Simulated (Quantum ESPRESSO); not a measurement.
# PbSe (Fm-3m): a volume series of phonon spectra, part 2 of 6

Which modes of PbSe drive its thermal expansion?

Measurements to reproduce:
- heat capacity C_P per formula unit 50 J/mol/K near room temperature (given in “The role of ionized impurity scattering on the thermoelectric performances of rock salt AgPbmSnSe2+m”, 2016, arxiv:1604.03822)

Quantum ESPRESSO 7.5; DFT LDA, scalar-relativistic, plane waves, GBRV ultrasoft pseudopotentials.

So far. Step 2 (Probe on a coarse mesh): The start is under -2.3 GPa at this level and looks like an insulator or semiconductor on this mesh.

## 3. Relaxation

Phonons are second derivatives about a minimum, so cell and atoms are relaxed first, inside the symmetry of the start.

File relax.in:

```
&control
   calculation = 'vc-relax'
   prefix = 'x'
   outdir = './tmp'
   pseudo_dir = './pseudo'
   tprnfor = .true.
   tstress = .true.
   forc_conv_thr = 2.0d-05
   etot_conv_thr = 1.0d-07
   nstep = 40
/
&system
   ibrav = 0
   nat = 2
   ntyp = 2
   ecutwfc = 40.0
   ecutrho = 240.0
   occupations = 'smearing'
   smearing = 'gaussian'
   degauss = 0.002
/
&electrons
   conv_thr = 1.0d-11
   mixing_beta = 0.7
   electron_maxstep = 100
/
&ions
/
&cell
   press_conv_thr = 0.1
/
ATOMIC_SPECIES
 Pb    207.2000  Pb.upf
 Se     78.9710  Se.upf
CELL_PARAMETERS angstrom
     0.000000000    3.060650000    3.060650000
     3.060650000    0.000000000    3.060650000
     3.060650000    3.060650000    0.000000000
ATOMIC_POSITIONS crystal
 Pb     0.000000000   0.000000000   0.000000000
 Se     0.500000000   0.500000000   0.500000000
K_POINTS automatic
 10 10 10 0 0 0
```

The run is started by

```console
$ OMP_NUM_THREADS=1 mpirun -n 8 pw.x -nk 8 -in relax.in > relax.out
```

The log of the run:

```text
[banner, memory and clock lines left out]
Program PWSCF v.7.5

     Message from routine setup:
     using ibrav=0 with symmetry is DISCOURAGED, use correct ibrav instead

     G-vector sticks info

     bravais-lattice index     =            0
     lattice parameter (alat)  =       8.1795  a.u.
     unit-cell volume          =     386.9614 (a.u.)^3
     number of atoms/cell      =            2
     number of atomic types    =            2
     number of electrons       =        20.00
     number of Kohn-Sham states=           14
     kinetic-energy cutoff     =      40.0000  Ry
     charge density cutoff     =     240.0000  Ry
     scf convergence threshold =      1.0E-11
     mixing beta               =       0.7000
     number of iterations used =            8  plain     mixing
     energy convergence thresh.=      1.0E-07
     force convergence thresh. =      2.0E-05
     press convergence thresh. =      1.0E-01
     Exchange-correlation= SLA  PZ   NOGX NOGC
                           (   1   1   0   0   0   0   0)
     nstep                     =           40

     celldm(1)=   8.179515  celldm(2)=   0.000000  celldm(3)=   0.000000
     celldm(4)=   0.000000  celldm(5)=   0.000000  celldm(6)=   0.000000

     crystal axes: (cart. coord. in units of alat)
               a(1) = (   0.000000   0.707107   0.707107 )
               a(2) = (   0.707107   0.000000   0.707107 )
               a(3) = (   0.707107   0.707107   0.000000 )

     reciprocal axes: (cart. coord. in units 2 pi/alat)
               b(1) = ( -0.707107  0.707107  0.707107 )
               b(2) = (  0.707107 -0.707107  0.707107 )
               b(3) = (  0.707107  0.707107 -0.707107 )

     PseudoPot. # 1 for Pb read from file:
     ./pseudo/Pb.upf
     Pseudo is Ultrasoft + core correction, Zval = 14.0
     Using radial grid of  899 points,  6 beta functions with:
                l(1) =   0
                l(2) =   0
                l(3) =   1
                l(4) =   1
                l(5) =   2
                l(6) =   2
     Q(r) pseudized with  6 coefficients,  rinner =    1.000   1.000   1.000
                                                       1.000   1.000

     PseudoPot. # 2 for Se read from file:
     ./pseudo/Se.upf
     Pseudo is Ultrasoft + core correction, Zval =  6.0
     Using radial grid of  877 points,  6 beta functions with:
                l(1) =   0
                l(2) =   0
                l(3) =   1
                l(4) =   1
                l(5) =   2
                l(6) =   2
     Q(r) pseudized with  8 coefficients,  rinner =    1.300   1.300   1.300
                                                       1.300   1.300

     atomic species   valence    mass     pseudopotential
     Pb               14.00   207.20000     Pb( 1.00)
     Se                6.00    78.97100     Se( 1.00)

     48 Sym. Ops., with inversion, found

   Cartesian axes

     site n.     atom                  positions (alat units)
         1        Pb     tau(   1) = (   0.0000000   0.0000000   0.0000000  )
         2        Se     tau(   2) = (   0.7071068   0.7071068   0.7071068  )

     number of k points=    47  Gaussian smearing, width (Ry)=  0.0020
                       cart. coord. in units 2pi/alat
        k(    1) = (   0.0000000   0.0000000   0.0000000), wk =   0.0020000
        k(    2) = (   0.0707107   0.0707107  -0.0707107), wk =   0.0160000
        k(    3) = (   0.1414214   0.1414214  -0.1414214), wk =   0.0160000
        k(    4) = (   0.2121320   0.2121320  -0.2121320), wk =   0.0160000
        k(    5) = (   0.2828427   0.2828427  -0.2828427), wk =   0.0160000
        k(    6) = (  -0.3535534  -0.3535534   0.3535534), wk =   0.0080000
        k(    7) = (   0.1414214  -0.0000000   0.0000000), wk =   0.0120000
        k(    8) = (   0.2121320   0.0707107  -0.0707107), wk =   0.0480000
        k(    9) = (   0.2828427   0.1414214  -0.1414214), wk =   0.0480000
        k(   10) = (   0.3535534   0.2121320  -0.2121320), wk =   0.0480000
        k(   11) = (  -0.2828427  -0.4242641   0.4242641), wk =   0.0480000
        k(   12) = (  -0.2121320  -0.3535534   0.3535534), wk =   0.0480000
        k(   13) = (  -0.1414214  -0.2828427   0.2828427), wk =   0.0480000
        k(   14) = (  -0.0707107  -0.2121320   0.2121320), wk =   0.0480000
        k(   15) = (   0.0000000  -0.1414214   0.1414214), wk =   0.0240000
        k(   16) = (   0.2828427  -0.0000000   0.0000000), wk =   0.0120000
[...]
Dense  grid:    24309 G-vectors     FFT dimensions: (  45,  45,  45)

     Smooth grid:    13323 G-vectors     FFT dimensions: (  36,  36,  36)

     Check: negative core charge=   -0.000003

     Initial potential from superposition of free atoms

     starting charge      19.9981, renormalised to      20.0000

     negative rho (up, down):  1.556E-02 0.000E+00
     Starting wfcs are   13 randomized atomic wfcs +    1 random wfcs

     per-process dynamical memory:    33.5 Mb

     Self-consistent Calculation

     iteration #  1     ecut=    40.00 Ry     beta= 0.70
     Davidson diagonalization with overlap
     ethr =  1.00E-02,  avg # of iterations =  3.7

     Threshold (ethr) on eigenvalues was too large:
     Diagonalizing with lowered threshold

     Davidson diagonalization with overlap
     ethr =  3.53E-04,  avg # of iterations =  1.1

     negative rho (up, down):  1.471E-02 0.000E+00

     total energy              =    -207.26435139 Ry
     estimated scf accuracy    <       0.06930236 Ry

     iteration #  2     ecut=    40.00 Ry     beta= 0.70
     Davidson diagonalization with overlap
     ethr =  3.47E-04,  avg # of iterations =  2.0

     negative rho (up, down):  1.511E-02 0.000E+00

     total energy              =    -207.28137143 Ry
     estimated scf accuracy    <       0.05384238 Ry

     iteration #  3     ecut=    40.00 Ry     beta= 0.70
     Davidson diagonalization with overlap
     ethr =  2.69E-04,  avg # of iterations =  2.0

     negative rho (up, down):  1.505E-02 0.000E+00

     total energy              =    -207.29334848 Ry
     estimated scf accuracy    <       0.00037849 Ry

     iteration #  4     ecut=    40.00 Ry     beta= 0.70
     Davidson diagonalization with overlap
     ethr =  1.89E-06,  avg # of iterations =  4.6

     negative rho (up, down):  1.507E-02 0.000E+00

     total energy              =    -207.29342303 Ry
     estimated scf accuracy    <       0.00000257 Ry

     iteration #  5     ecut=    40.00 Ry     beta= 0.70
     Davidson diagonalization with overlap
     c_bands:  1 eigenvalues not converged
[...]
Dense  grid:    23289 G-vectors     FFT dimensions: (  40,  40,  40)

     Smooth grid:    12627 G-vectors     FFT dimensions: (  36,  36,  36)

     Check: negative core charge=   -0.000003

     Initial potential from superposition of free atoms

     starting charge      19.9981, renormalised to      20.0000

[...]
Starting wfcs are   13 randomized atomic wfcs +    1 random wfcs

     per-process dynamical memory:    33.0 Mb

     Self-consistent Calculation

[...]
c_bands:  1 eigenvalues not converged
     c_bands:  1 eigenvalues not converged
     c_bands:  1 eigenvalues not converged
     c_bands:  1 eigenvalues not converged
[...]
total energy              =    -207.29460944 Ry
[...]
iteration #  4     ecut=    40.00 Ry     beta= 0.70
     Davidson diagonalization with overlap
     ethr =  1.59E-06,  avg # of iterations =  1.9

[...]
total energy              =    -207.29465097 Ry
     estimated scf accuracy    <       0.00000111 Ry

     iteration #  5     ecut=    40.00 Ry     beta= 0.70
     Davidson diagonalization with overlap
     ethr =  5.56E-09,  avg # of iterations = 12.1

[...]
total energy              =    -207.29465673 Ry
     estimated scf accuracy    <       0.00000018 Ry

     iteration #  6     ecut=    40.00 Ry     beta= 0.70
     Davidson diagonalization with overlap
     ethr =  8.88E-10,  avg # of iterations =  4.1

     negative rho (up, down):  1.643E-02 0.000E+00

     total energy              =    -207.29465677 Ry
     estimated scf accuracy    <       0.00000001 Ry

     iteration #  7     ecut=    40.00 Ry     beta= 0.70
     Davidson diagonalization with overlap
     ethr =  5.15E-11,  avg # of iterations =  6.7

     negative rho (up, down):  1.643E-02 0.000E+00

     total energy              =    -207.29465678 Ry
     estimated scf accuracy    <          6.1E-10 Ry

     iteration #  8     ecut=    40.00 Ry     beta= 0.70
     Davidson diagonalization with overlap
     c_bands:  1 eigenvalues not converged
     ethr =  3.03E-12,  avg # of iterations =  5.5

     negative rho (up, down):  1.643E-02 0.000E+00

     total energy              =    -207.29465678 Ry
     estimated scf accuracy    <          1.2E-10 Ry

     iteration #  9     ecut=    40.00 Ry     beta= 0.70
     Davidson diagonalization with overlap
     ethr =  5.94E-13,  avg # of iterations =  4.7

     negative rho (up, down):  1.643E-02 0.000E+00

     total energy              =    -207.29465678 Ry
     estimated scf accuracy    <          8.6E-12 Ry

     iteration # 10     ecut=    40.00 Ry     beta= 0.70
     Davidson diagonalization with overlap
     ethr =  1.00E-13,  avg # of iterations =  3.3

     negative rho (up, down):  1.643E-02 0.000E+00

     total energy              =    -207.29465678 Ry
     estimated scf accuracy    <          6.7E-13 Ry

     iteration # 11     ecut=    40.00 Ry     beta= 0.70
     Davidson diagonalization with overlap
     ethr =  1.00E-13,  avg # of iterations =  1.0

     negative rho (up, down):  1.643E-02 0.000E+00

     End of self-consistent calculation

          k = 0.0000 0.0000 0.0000 (  1591 PWs)   bands (ev):

[...]
k = 0.2868 0.2868-0.2868 (  1586 PWs)   bands (ev):

[...]
k = 0.2151 0.0717-0.0717 (  1575 PWs)   bands (ev):

[...]
k = 0.2868 0.1434-0.1434 (  1584 PWs)   bands (ev):

[...]
k = 0.3585 0.2151-0.2151 (  1590 PWs)   bands (ev):

[...]
k = 0.0000-0.1434 0.1434 (  1560 PWs)   bands (ev):

[...]
k = 0.2868-0.0000 0.0000 (  1571 PWs)   bands (ev):

[...]
k = 0.3585 0.0717-0.0717 (  1581 PWs)   bands (ev):

[...]
k = 0.4302 0.1434-0.1434 (  1590 PWs)   bands (ev):

[...]
k = 0.0000-0.2868 0.2868 (  1580 PWs)   bands (ev):

[...]
k = 0.4302-0.0000 0.0000 (  1588 PWs)   bands (ev):

[...]
k = 0.5020 0.0717-0.0717 (  1592 PWs)   bands (ev):

[...]
k = 0.5737-0.0000 0.0000 (  1596 PWs)   bands (ev):

[...]
k = 0.0000-0.5737 0.5737 (  1596 PWs)   bands (ev):

[...]
k =-0.7171-0.0000-0.0000 (  1588 PWs)   bands (ev):

[...]
k = 0.2868 0.1434 0.0000 (  1583 PWs)   bands (ev):

[...]
k = 0.3585 0.2151-0.0717 (  1582 PWs)   bands (ev):

[...]
k =-0.2151-0.3585 0.5020 (  1578 PWs)   bands (ev):

[...]
k = 0.4302 0.1434 0.0000 (  1587 PWs)   bands (ev):

[...]
k =-0.2151-0.5020 0.6454 (  1594 PWs)   bands (ev):

[...]
k =-0.1434-0.4302 0.5737 (  1585 PWs)   bands (ev):

[...]
k =-0.0717-0.3585 0.5020 (  1578 PWs)   bands (ev):

[...]
k = 0.0000-0.2868 0.4302 (  1590 PWs)   bands (ev):

    -8.3665  -8.3132  -8.2926  -8.2703  -8.2647  -4.3238   0.0498   4.7286
[...]
k =-0.1434-0.5737 0.7171 (  1587 PWs)   bands (ev):

    -8.4328  -8.3126  -8.2886  -8.2551  -8.2499  -4.0544   0.4958   4.0514
[...]
k =-0.0717-0.5020 0.6454 (  1592 PWs)   bands (ev):

    -8.4308  -8.3048  -8.2949  -8.2614  -8.2471  -3.9049   0.3014   3.6843
[...]
k = 0.0000-0.4302 0.5737 (  1590 PWs)   bands (ev):

    -8.4116  -8.3045  -8.2914  -8.2723  -8.2503  -3.9114   0.0585   3.8111
     4.9397   7.0686  10.6779  12.6783  13.6420  15.1807

          k =-0.7171 0.1434 0.0000 (  1594 PWs)   bands (ev):

    -8.4539  -8.3145  -8.2853  -8.2521  -8.2443  -3.8643   0.6346   3.2819
     4.7679   5.7279  12.2844  12.8561  14.3908  14.4942

          k =-0.1434-0.4302 0.7171 (  1586 PWs)   bands (ev):

    -8.4086  -8.3042  -8.2949  -8.2708  -8.2501  -3.9830   0.1099   4.3627
     4.4055   7.3308  10.4418  12.9772  13.1472  15.4150

          k =-0.0717-0.3585 0.6454 (  1588 PWs)   bands (ev):

    -8.4131  -8.3055  -8.2838  -8.2824  -8.2472  -3.8936   0.0962   4.1193
     4.2163   7.6374  10.1393  13.2126  13.3464  15.8174

          k =-0.7171 0.2868-0.0000 (  1598 PWs)   bands (ev):

    -8.4272  -8.2996  -8.2959  -8.2721  -8.2443  -3.8481   0.2667   3.6749
     4.2312   7.2384  10.7417  13.0061  13.7810  15.4969

     the Fermi energy is     8.5406 ev

!    total energy              =    -207.29465678 Ry
     estimated scf accuracy    <          2.6E-15 Ry
     smearing contrib. (-TS)   =      -0.00000503 Ry
     internal energy E=F+TS    =    -207.29465175 Ry

     The total energy is F=E-TS. E is the sum of the following terms:
     one-electron contribution =     -37.48422084 Ry
     hartree contribution      =      31.92664883 Ry
     xc contribution           =     -92.43642617 Ry
     ewald contribution        =    -109.30065358 Ry

     convergence has been achieved in  11 iterations

     negative rho (up, down):  1.643E-02 0.000E+00

     Forces acting on atoms (cartesian axes, Ry/au):

     atom    1 type  1   force =     0.00000000   -0.00000000    0.00000000
     atom    2 type  2   force =    -0.00000000    0.00000000    0.00000000

     Total force =     0.000000     Total SCF correction =     0.000000

     Computing stress (Cartesian axis) and pressure

     negative rho (up, down):  1.643E-02 0.000E+00
          total   stress  (Ry/bohr**3)                   (kbar)     P=        0.10
   0.00000067   0.00000000  -0.00000000            0.10        0.00       -0.00
   0.00000000   0.00000067   0.00000000            0.00        0.10        0.00
  -0.00000000   0.00000000   0.00000067           -0.00        0.00        0.10

     XML data file, charge density, pseudopotentials, collected wavefunctions
```

Run time: 26 s. Hardware: 8 MPI ranks of Arm Neoverse V1, shared host.

Relaxation path:

| step | energy less that of the first step (eV) | largest force (eV/Å) | volume (Å³) |
| --- | --- | --- | --- |
| 1 | 0.0000 | 0.0000 | 57.34 |
| 2 | -0.0079 | 0.0000 | 56.69 |
| 3 | -0.0152 | 0.0000 | 55.73 |
| 4 | -0.0168 | 0.0000 | 54.95 |
| 5 | -0.0168 | 0.0000 | 54.98 |
| 6 | -0.0168 | 0.0000 | 54.98 |
| 7 | -0.0163 | 0.0000 | 54.98 |

| conventional cell, symmetrised | before | after | change |
| --- | --- | --- | --- |
| a (Å) | 6.121 | 6.036 | -1.4 % |
| b (Å) | 6.121 | 6.036 | -1.4 % |
| c (Å) | 6.121 | 6.036 | -1.4 % |
| volume (Å³/atom) | 28.67 | 27.49 | -4.1 % |

Final coordinates:

```cif
data_structure
_symmetry_space_group_name_H-M 'P 1'
_symmetry_Int_Tables_number 1
_cell_length_a 4.2682
_cell_length_b 4.2682
_cell_length_c 4.2682
_cell_angle_alpha 60.000
_cell_angle_beta 60.000
_cell_angle_gamma 60.000
_cell_volume 54.98
loop_
_atom_site_label
_atom_site_type_symbol
_atom_site_fract_x
_atom_site_fract_y
_atom_site_fract_z
_atom_site_occupancy
Pb1 Pb 0.00000 0.00000 0.00000 1
Se2 Se 0.50000 0.50000 0.50000 1
```

Numbers from this step:

* volume per atom: 27.49 Å³
* pressure: 0.01 GPa
* gap on the k-mesh: 0.04170 eV

After the last step pw.x solved the final cell once more on a basis chosen for it, which moves the energy without moving the atoms.

(Part 2 of 6 ends here.)

[Logs are printed without paths, hosts, clocks, repeated set-up lines and the standing remarks that a program may print on its own settings, such as how far it seeks lower states.]

[Hosts, paths, dates, database ids (printed as entryN), source tags and the programs' standing remarks are cut or masked in the printed files.]

[A step with changed settings may run another functional than the one named; its input shows which.]

[Of the runs on displaced cells, only some may be shown.]
